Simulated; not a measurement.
# Li3P: consecutive steps of a trajectory

Computed with DFT PBE, scalar-relativistic, plane waves, PAW. Cutoff 420 eV, shifted (0.5, 0.5, 0.5 steps) 4×2×2 k-points, Fermi–Dirac smearing of 0.039 eV. The mesh is coarse. No spin polarisation.

16 atoms, starting at 1.01 times the perfect crystal's volume (space group P6_3/mmc, the cell as given, not relaxed at this level); constant energy, velocities drawn at 450 K, fixed cell; 75 steps of 3 fs. The run is short and not equilibrated. The time step is on the long side.

Positions in Å, velocities in 0.01 Å/fs, forces in eV/Å; dE is the potential energy from the first frame shown.

```xyz
16
Lattice="-2.1391 -3.7050 0.0000 -6.4173 3.7050 0.0000 0.0000 0.0000 -7.6042" Properties=species:S:1:pos:R:3:v100:R:3:forces:R:3 pbc="T T T" time_fs=75.00 dE_eV=0.0000 T_K=238
Li   -4.1714   -0.0018   -5.9173   -0.6136   -0.5864    1.1252   -0.0502    0.0088    0.0031
Li    0.1190   -0.0053   -5.4874   -0.5347   -0.0955    0.4385    0.0154    0.1692   -0.0689
Li   -4.2884    0.0295   -2.0581    0.7408   -0.0674    0.7068   -0.2623   -0.0073   -0.0146
Li   -0.2155   -0.0146   -1.7549    0.2826    0.2366    0.0798    0.3350   -0.1878   -0.0448
Li   -4.4961    2.6857   -3.1184   -1.0254   -0.7256    0.7731    0.1250   -0.4559   -0.0515
Li   -2.0090   -1.4465   -3.3738    0.1930    0.1587    0.1956   -0.2073    0.0490    0.3532
Li   -1.8916    1.1754   -6.9674   -0.0042    0.3525    0.1158   -0.0861    0.0317    0.2797
Li   -6.5620    1.3518   -6.9587    0.6454    0.6908    0.4273    0.1150   -0.1455   -0.1150
Li   -4.2933    2.4478   -0.5620   -0.1580    0.6451   -1.0989    0.1870    0.0115   -0.0795
Li   -2.2968   -1.1119   -0.8310   -0.4102   -0.5584   -1.0918    0.0206   -0.1900    0.3142
Li   -2.4116    1.1965   -4.3169   -0.3066    0.5850    0.2395    0.2514    0.0458   -0.1092
Li   -6.2338    1.1648   -4.3763    0.5422   -0.5714   -0.6685    0.1566    0.0011   -0.4803
P    -4.1228    2.4733   -5.6764    0.1648    0.1890   -0.1466   -0.5525    0.0950    0.1873
P    -1.9926   -1.1597   -5.7348   -0.0015   -0.1706   -0.1022   -0.2436   -0.1964   -0.3104
P    -2.2117    1.2755   -1.8133   -0.0886   -0.1427    0.0575   -0.0749    0.0926   -0.2530
P    -6.5911    1.1022   -1.9621    0.0707    0.1100   -0.0871    0.2711    0.6781    0.3898
16
Lattice="-2.1391 -3.7050 0.0000 -6.4173 3.7050 0.0000 0.0000 0.0000 -7.6042" Properties=species:S:1:pos:R:3:v100:R:3:forces:R:3 pbc="T T T" time_fs=78.00 dE_eV=0.0035 T_K=236
Li   -4.1902   -0.0193   -5.8836   -0.6052   -0.5659    1.1158    0.0906    0.0894   -0.0483
Li    0.1030   -0.0071   -5.4747   -0.5162   -0.0186    0.4081    0.0729    0.1998   -0.0768
Li   -4.2678    0.0275   -2.0370    0.6072   -0.0733    0.6924   -0.3784   -0.0212   -0.0548
Li   -0.2050   -0.0087   -1.7528    0.4067    0.1560    0.0656    0.2604   -0.1986   -0.0232
Li   -4.5260    2.6611   -3.0956   -0.9632   -0.8983    0.7321    0.1731   -0.3721   -0.1454
Li   -2.0045   -1.4414   -3.3658    0.1115    0.1792    0.3218   -0.1831    0.0493    0.2520
Li   -1.8923    1.1861   -6.9622   -0.0465    0.3548    0.2302   -0.1167   -0.0209    0.2690
Li   -6.5419    1.3716   -6.9466    0.6866    0.6253    0.3703    0.0825   -0.1686   -0.1585
Li   -4.2968    2.4672   -0.5955   -0.0763    0.6457   -1.1016    0.2050   -0.0089    0.0667
Li   -2.3090   -1.1298   -0.8618   -0.3860   -0.6288   -0.9377    0.0954   -0.1474    0.4244
Li   -2.4193    1.2143   -4.3104   -0.1986    0.5974    0.1916    0.2665    0.0136   -0.1207
Li   -6.2166    1.1477   -4.3994    0.5938   -0.5737   -0.8465    0.0909   -0.0122   -0.3736
P    -4.1186    2.4791   -5.6805    0.1081    0.1941   -0.1294   -0.6621    0.0130    0.1805
P    -1.9929   -1.1651   -5.7383   -0.0264   -0.1883   -0.1294   -0.2892   -0.1825   -0.2719
P    -2.2145    1.2713   -1.8119   -0.0933   -0.1332    0.0331   -0.0260    0.1102   -0.2678
P    -6.5886    1.1064   -1.9642    0.0982    0.1724   -0.0526    0.3182    0.6572    0.3486
16
Lattice="-2.1391 -3.7050 0.0000 -6.4173 3.7050 0.0000 0.0000 0.0000 -7.6042" Properties=species:S:1:pos:R:3:v100:R:3:forces:R:3 pbc="T T T" time_fs=81.00 dE_eV=0.0225 T_K=227
Li   -4.2078   -0.0357   -5.8504   -0.5373   -0.5131    1.0847    0.2348    0.1635   -0.1005
Li    0.0880   -0.0065   -5.4629   -0.4761    0.0688    0.3751    0.1198    0.2191   -0.0818
Li   -4.2520    0.0251   -2.0166    0.4302   -0.0847    0.6628   -0.4703   -0.0334   -0.0867
Li   -0.1911   -0.0052   -1.7510    0.4965    0.0729    0.0604    0.1701   -0.2002   -0.0018
Li   -4.5539    2.6318   -3.0745   -0.8813   -1.0330    0.6523    0.2198   -0.2738   -0.2373
Li   -2.0023   -1.4357   -3.3545    0.0407    0.2002    0.4042   -0.1568    0.0517    0.1429
Li   -1.8944    1.1967   -6.9536   -0.1007    0.3363    0.3367   -0.1432   -0.0678    0.2420
Li   -6.5208    1.3893   -6.9365    0.7141    0.5519    0.2950    0.0495   -0.1831   -0.2024
Li   -4.2978    2.4865   -0.6281    0.0128    0.6373   -1.0441    0.2219   -0.0312    0.2089
Li   -2.3200   -1.1496   -0.8873   -0.3314   -0.6799   -0.7403    0.1666   -0.0978    0.5220
Li   -2.4236    1.2323   -4.3054   -0.0857    0.5963    0.1403    0.2752   -0.0186   -0.1250
Li   -6.1982    1.1304   -4.4271    0.6159   -0.5793   -0.9756    0.0149   -0.0145   -0.2456
P    -4.1163    2.4849   -5.6842    0.0416    0.1912   -0.1130   -0.7605   -0.0744    0.1694
P    -1.9941   -1.1710   -5.7426   -0.0551   -0.2047   -0.1525   -0.3256   -0.1671   -0.2225
P    -2.2173    1.2675   -1.8113   -0.0933   -0.1228    0.0078    0.0262    0.1138   -0.2752
P    -6.5852    1.1125   -1.9653    0.1298    0.2318   -0.0226    0.3574    0.6139    0.2937
16
Lattice="-2.1391 -3.7050 0.0000 -6.4173 3.7050 0.0000 0.0000 0.0000 -7.6042" Properties=species:S:1:pos:R:3:v100:R:3:forces:R:3 pbc="T T T" time_fs=84.00 dE_eV=0.0534 T_K=211
Li   -4.2224   -0.0501   -5.8185   -0.4114   -0.4322    1.0321    0.3689    0.2248   -0.1518
Li    0.0745   -0.0030   -5.4522   -0.4190    0.1611    0.3403    0.1536    0.2233   -0.0850
Li   -4.2420    0.0224   -1.9973    0.2216   -0.1005    0.6220   -0.5297   -0.0423   -0.1090
Li   -0.1752   -0.0043   -1.7492    0.5474   -0.0090    0.0635    0.0739   -0.1924    0.0168
Li   -4.5789    2.5991   -3.0564   -0.7802   -1.1253    0.5354    0.2649   -0.1691   -0.3230
Li   -2.0020   -1.4294   -3.3415   -0.0193    0.2227    0.4417   -0.1308    0.0560    0.0369
Li   -1.8984    1.2063   -6.9420   -0.1649    0.2997    0.4289   -0.1649   -0.1076    0.2000
Li   -6.4990    1.4047   -6.9289    0.7278    0.4744    0.2019    0.0165   -0.1888   -0.2441
Li   -4.2961    2.5054   -0.6581    0.1084    0.6194   -0.9299    0.2367   -0.0544    0.3387
Li   -2.3289   -1.1706   -0.9062   -0.2493   -0.7094   -0.5058    0.2271   -0.0436    0.6028
Li   -2.4244    1.2501   -4.3019    0.0296    0.5822    0.0889    0.2775   -0.0490   -0.1218
Li   -6.1796    1.1129   -4.4579    0.6052   -0.5828   -1.0491   -0.0664   -0.0024   -0.1065
P    -4.1162    2.4906   -5.6873   -0.0331    0.1802   -0.0979   -0.8366   -0.1608    0.1549
P    -1.9963   -1.1774   -5.7475   -0.0866   -0.2194   -0.1708   -0.3485   -0.1484   -0.1683
P    -2.2201    1.2640   -1.8114   -0.0886   -0.1126   -0.0180    0.0746    0.1034   -0.2754
P    -6.5808    1.1204   -1.9655    0.1644    0.2862    0.0021    0.3833    0.5512    0.2348
16
Lattice="-2.1391 -3.7050 0.0000 -6.4173 3.7050 0.0000 0.0000 0.0000 -7.6042" Properties=species:S:1:pos:R:3:v100:R:3:forces:R:3 pbc="T T T" time_fs=87.00 dE_eV=0.0882 T_K=193
Li   -4.2324   -0.0617   -5.7885   -0.2349   -0.3295    0.9586    0.4773    0.2674   -0.2005
Li    0.0629    0.0032   -5.4425   -0.3509    0.2514    0.3043    0.1731    0.2100   -0.0875
Li   -4.2387    0.0191   -1.9793   -0.0037   -0.1190    0.5739   -0.5505   -0.0466   -0.1219
Li   -0.1583   -0.0058   -1.7471    0.5590   -0.0857    0.0734   -0.0182   -0.1753    0.0306
Li   -4.6007    2.5643   -3.0424   -0.6607   -1.1742    0.3853    0.3083   -0.0653   -0.3968
Li   -2.0034   -1.4223   -3.3280   -0.0689    0.2473    0.4378   -0.1070    0.0621   -0.0555
Li   -1.9043    1.2146   -6.9279   -0.2372    0.2483    0.5009   -0.1815   -0.1392    0.1452
Li   -6.4771    1.4178   -6.9244    0.7279    0.3962    0.0925   -0.0162   -0.1860   -0.2804
Li   -4.2913    2.5237   -0.6839    0.2094    0.5919   -0.7659    0.2474   -0.0775    0.4478
Li   -2.3349   -1.1922   -0.9176   -0.1455   -0.7159   -0.2420    0.2707    0.0126    0.6619
Li   -2.4218    1.2672   -4.3000    0.1445    0.5562    0.0402    0.2737   -0.0758   -0.1115
Li   -6.1619    1.0954   -4.4901    0.5605   -0.5783   -1.0643   -0.1481    0.0244    0.0336
P    -4.1183    2.4958   -5.6900   -0.1132    0.1615   -0.0842   -0.8788   -0.2393    0.1381
P    -1.9993   -1.1842   -5.7528   -0.1195   -0.2322   -0.1840   -0.3550   -0.1248   -0.1140
P    -2.2226    1.2607   -1.8124   -0.0798   -0.1040   -0.0434    0.1135    0.0805   -0.2688
P    -6.5754    1.1297   -1.9651    0.2006    0.3341    0.0215    0.3913    0.4729    0.1798
16
Lattice="-2.1391 -3.7050 0.0000 -6.4173 3.7050 0.0000 0.0000 0.0000 -7.6042" Properties=species:S:1:pos:R:3:v100:R:3:forces:R:3 pbc="T T T" time_fs=90.00 dE_eV=0.1171 T_K=179
Li   -4.2365   -0.0699   -5.7610   -0.0217   -0.2137    0.8658    0.5452    0.2881   -0.2446
Li    0.0534    0.0121   -5.4340   -0.2775    0.3324    0.2671    0.1788    0.1783   -0.0905
Li   -4.2422    0.0152   -1.9628   -0.2290   -0.1383    0.5221   -0.5301   -0.0456   -0.1267
Li   -0.1416   -0.0095   -1.7447    0.5349   -0.1533    0.0877   -0.0976   -0.1490    0.0381
Li   -4.6186    2.5287   -3.0333   -0.5234   -1.1810    0.2083    0.3499    0.0326   -0.4521
Li   -2.0062   -1.4145   -3.3152   -0.1093    0.2747    0.4000   -0.0866    0.0692   -0.1257
Li   -1.9126    1.2212   -6.9119   -0.3152    0.1853    0.5480   -0.1924   -0.1625    0.0807
Li   -6.4554    1.4285   -6.9233    0.7145    0.3207   -0.0302   -0.0478   -0.1761   -0.3079
Li   -4.2835    2.5410   -0.7041    0.3134    0.5549   -0.5624    0.2513   -0.0999    0.5281
Li   -2.3376   -1.2135   -0.9207   -0.0277   -0.6991    0.0409    0.2938    0.0676    0.6949
Li   -2.4157    1.2834   -4.2995    0.2566    0.5201   -0.0029    0.2640   -0.0976   -0.0950
Li   -6.1460    1.0782   -4.5218    0.4827   -0.5600   -1.0228   -0.2250    0.0633    0.1654
P    -4.1229    2.5003   -5.6924   -0.1953    0.1361   -0.0721   -0.8778   -0.3040    0.1201
P    -2.0034   -1.1914   -5.7585   -0.1522   -0.2425   -0.1922   -0.3440   -0.0954   -0.0628
P    -2.2249    1.2577   -1.8140   -0.0680   -0.0980   -0.0679    0.1396    0.0477   -0.2561
P    -6.5688    1.1404   -1.9642    0.2366    0.3741    0.0361    0.3789    0.3833    0.1341
16
Lattice="-2.1391 -3.7050 0.0000 -6.4173 3.7050 0.0000 0.0000 0.0000 -7.6042" Properties=species:S:1:pos:R:3:v100:R:3:forces:R:3 pbc="T T T" time_fs=93.00 dE_eV=0.1318 T_K=171
Li   -4.2337   -0.0745   -5.7365    0.2092   -0.0938    0.7560    0.5620    0.2868   -0.2818
Li    0.0462    0.0232   -5.4265   -0.2043    0.3965    0.2285    0.1724    0.1292   -0.0947
Li   -4.2524    0.0108   -1.9480   -0.4376   -0.1560    0.4694   -0.4702   -0.0393   -0.1258
Li   -0.1262   -0.0150   -1.7419    0.4816   -0.2081    0.1038   -0.1577   -0.1139    0.0387
Li   -4.6321    2.4935   -3.0299   -0.3693   -1.1488    0.0134    0.3889    0.1216   -0.4827
Li   -2.0100   -1.4059   -3.3040   -0.1420    0.3050    0.3387   -0.0702    0.0763   -0.1681
Li   -1.9232    1.2258   -6.8950   -0.3964    0.1145    0.5669   -0.1972   -0.1772    0.0100
Li   -6.4342    1.4370   -6.9262    0.6885    0.2504   -0.1617   -0.0771   -0.1610   -0.3231
Li   -4.2725    2.5570   -0.7176    0.4169    0.5088   -0.3326    0.2454   -0.1213    0.5740
Li   -2.3366   -1.2341   -0.9151    0.0951   -0.6604    0.3314    0.2951    0.1182    0.6982
Li   -2.4064    1.2984   -4.3002    0.3636    0.4762   -0.0381    0.2490   -0.1128   -0.0739
Li   -6.1329    1.0618   -4.5515    0.3747   -0.5239   -0.9298   -0.2926    0.1096    0.2806
P    -4.1300    2.5039   -5.6944   -0.2751    0.1055   -0.0617   -0.8297   -0.3510    0.1030
P    -2.0085   -1.1988   -5.7644   -0.1830   -0.2498   -0.1959   -0.3161   -0.0603   -0.0161
P    -2.2267    1.2549   -1.8164   -0.0543   -0.0954   -0.0910    0.1525    0.0088   -0.2377
P    -6.5612    1.1522   -1.9630    0.2704    0.4054    0.0470    0.3455    0.2862    0.0995
```

Q: What is the next frame?

A:
```xyz
16
Lattice="-2.1391 -3.7050 0.0000 -6.4173 3.7050 0.0000 0.0000 0.0000 -7.6042" Properties=species:S:1:pos:R:3:v100:R:3:forces:R:3 pbc="T T T" time_fs=96.00 dE_eV=0.1278 T_K=173
Li   -4.2240   -0.0755   -5.7156    0.4357    0.0218    0.6325    0.5241    0.2676   -0.3104
Li    0.0412    0.0359   -5.4202   -0.1357    0.4371    0.1878    0.1563    0.0655   -0.1004
Li   -4.2685    0.0059   -1.9347   -0.6141   -0.1701    0.4177   -0.3762   -0.0284   -0.1220
Li   -0.1127   -0.0219   -1.7385    0.4081   -0.2466    0.1185   -0.1948   -0.0707    0.0322
Li   -4.6407    2.4598   -3.0325   -0.1999   -1.0817   -0.1882    0.4235    0.2001   -0.4840
Li   -2.0147   -1.3962   -3.2949   -0.1686    0.3381    0.2661   -0.0573    0.0824   -0.1803
Li   -1.9364    1.2281   -6.8779   -0.4783    0.0393    0.5558   -0.1952   -0.1835   -0.0632
Li   -6.4141    1.4435   -6.9330    0.6509    0.1870   -0.2964   -0.1030   -0.1430   -0.3227
Li   -4.2585    2.5715   -0.7240    0.5154    0.4539   -0.0913    0.2269   -0.1418    0.5829
Li   -2.3319   -1.2532   -0.9008    0.2142   -0.6020    0.6167    0.2760    0.1616    0.6697
Li   -2.3939    1.3120   -4.3018    0.4634    0.4275   -0.0640    0.2296   -0.1207   -0.0502
Li   -6.1235    1.0468   -4.5776    0.2413   -0.4683   -0.7936   -0.3469    0.1571    0.3724
P    -4.1394    2.5066   -5.6961   -0.3483    0.0714   -0.0528   -0.7377   -0.3794    0.0884
P    -2.0144   -1.2063   -5.7703   -0.2105   -0.2535   -0.1955   -0.2731   -0.0207    0.0263
P    -2.2281    1.2520   -1.8195   -0.0400   -0.0965   -0.1121    0.1547   -0.0317   -0.2141
P    -6.5526    1.1647   -1.9614    0.3003    0.4274    0.0552    0.2933    0.1858    0.0753
```

Wall times with 16 atoms in the input: PBE single point, 2.1 s; PBE dynamics run, 1.7 min. They ran on 4 threads (processor not recorded). Launch command: `dft run input.yaml --threads 4 --pin off --max-ram 5120MiB --backend cpu --events-out ev --progress --plain --runs-dir out`. Each time covers all that its run computed. The program was a development build.
